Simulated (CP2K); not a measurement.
Here is a CP2K 2026.2 calculation.

The input tani3_vcrelax.inp:

```
&GLOBAL
  PROJECT tani3_vcrelax
  RUN_TYPE CELL_OPT
  PRINT_LEVEL LOW
&END GLOBAL
&FORCE_EVAL
  METHOD QS
  STRESS_TENSOR ANALYTICAL
  &DFT
    BASIS_SET_FILE_NAME BASIS_MOLOPT_UCL
    POTENTIAL_FILE_NAME GTH_POTENTIALS
    UKS T
    MULTIPLICITY 4
    &MGRID
      CUTOFF 600
      REL_CUTOFF 60
      NGRIDS 5
    &END MGRID
    &QS
      METHOD GPW
      EPS_DEFAULT 1.0E-10
      EXTRAPOLATION USE_PREV_P
    &END QS
    &KPOINTS
      SCHEME MONKHORST-PACK 6 6 6
      GAMMA_CENTERED T
    &END KPOINTS
    &SCF
      SCF_GUESS ATOMIC
      EPS_SCF 1.0E-6
      MAX_SCF 150
      ADDED_MOS 26 29
      CHOLESKY OFF
      EPS_EIGVAL 1.0E-7
      &DIAGONALIZATION ON
        ALGORITHM STANDARD
      &END DIAGONALIZATION
      &MIXING ON
        METHOD PULAY_MIXING
        ALPHA 0.4
        BETA 1.5
        NBUFFER 6
      &END MIXING
      &SMEAR ON
        METHOD FERMI_DIRAC
        ELECTRONIC_TEMPERATURE [K] 300.557
      &END SMEAR
    &END SCF
    &XC
      &XC_FUNCTIONAL
        &PBE
          PARAMETRIZATION PBESOL
        &END PBE
      &END XC_FUNCTIONAL
    &END XC
    &PRINT
      &KPOINTS ON
      &END KPOINTS
      &MULLIKEN ON
        &EACH
          CELL_OPT 0
        &END EACH
        ADD_LAST NUMERIC
      &END MULLIKEN
      &MO ON
        ENERGIES T
        OCCUPATION_NUMBERS T
        &EACH
          QS_SCF 0
          CELL_OPT 0
        &END EACH
        ADD_LAST NUMERIC
      &END MO
    &END PRINT
  &END DFT
  &SUBSYS
    &CELL
      A 4.4980001831 0.0000000000 0.0000000000
      B 3.0510556180 3.3013344118 0.0000000000
      C 1.4469445650 0.6268350771 3.2412785571
      PERIODIC XYZ
    &END CELL
    &COORD
      Ta  0.0000000000 0.0000000000 0.0000000000
      Ni  6.7470002746 2.9461271167 2.4309589178
      Ni  2.2490000915 0.9820423722 0.8103196393
      Ni  4.4980001830 1.9640847445 1.6206392785
    &END COORD
    &KIND Ta
      BASIS_SET TZVP-MOLOPT-SR-GTH-q13
      POTENTIAL GTH-PBE-q13
    &END KIND
    &KIND Ni
      BASIS_SET TZVP-MOLOPT-SR-GTH-q18
      POTENTIAL GTH-PBE-q18
      MAGNETIZATION 1.0
    &END KIND
    &PRINT
      &ATOMIC_COORDINATES ON
      &END ATOMIC_COORDINATES
      &CELL ON
      &END CELL
      &SYMMETRY ON
      &END SYMMETRY
    &END PRINT
  &END SUBSYS
  &PRINT
    &FORCES ON
    &END FORCES
    &STRESS_TENSOR ON
    &END STRESS_TENSOR
  &END PRINT
&END FORCE_EVAL
&MOTION
  &CELL_OPT
    OPTIMIZER BFGS
    MAX_ITER 40
    MAX_FORCE [eV*angstrom^-1] 0.05
    RMS_FORCE [eV*angstrom^-1] 0.05
    MAX_DR 1.0E-2
    RMS_DR 1.0E-2
    EXTERNAL_PRESSURE [bar] 0.0
    PRESSURE_TOLERANCE [bar] 300
    KEEP_SPACE_GROUP T
  &END CELL_OPT
  &PRINT
    &TRAJECTORY ON
    &END TRAJECTORY
    &CELL ON
    &END CELL
    &FORCES ON
    &END FORCES
    &STRESS ON
    &END STRESS
    &RESTART OFF
    &END RESTART
    &RESTART_HISTORY OFF
    &END RESTART_HISTORY
  &END PRINT
&END MOTION
```

Potentials or basis: GTH_POTENTIALS Ta GTH-PBE-q13, Ni GTH-PBE-q18; TZVP-MOLOPT-SR-GTH basis.

The run is started by

```bash
$ OMP_NUM_THREADS=1 mpirun -n 3 cp2k.psmp -i tani3_vcrelax.inp -o tani3_vcrelax.out
```

(1) Predict the relaxed cell.

(2) Predict the relaxed volume.

(3) What does it give for the space group after relaxing (to 0.05 Å)?

## Answers

(1) a = 4.485 Å, b = 4.484 Å, c = 3.589 Å, α = 66.27°, β = 66.24°, γ = 47.10°.

(2) 11.87 Å³/atom.

(3) I4/mmm (No. 139).

Caveat: the potentials were made for another functional, which shifts forces and pressure; the basis of atomic orbitals isn't converged, which shifts pressures, moduli and gaps.

The PBEsol cell relaxation behind this (4 atoms in its input) took 13 min of wall time on 3 MPI ranks of Arm Neoverse V2. The host was shared with other jobs, which can slow a run.
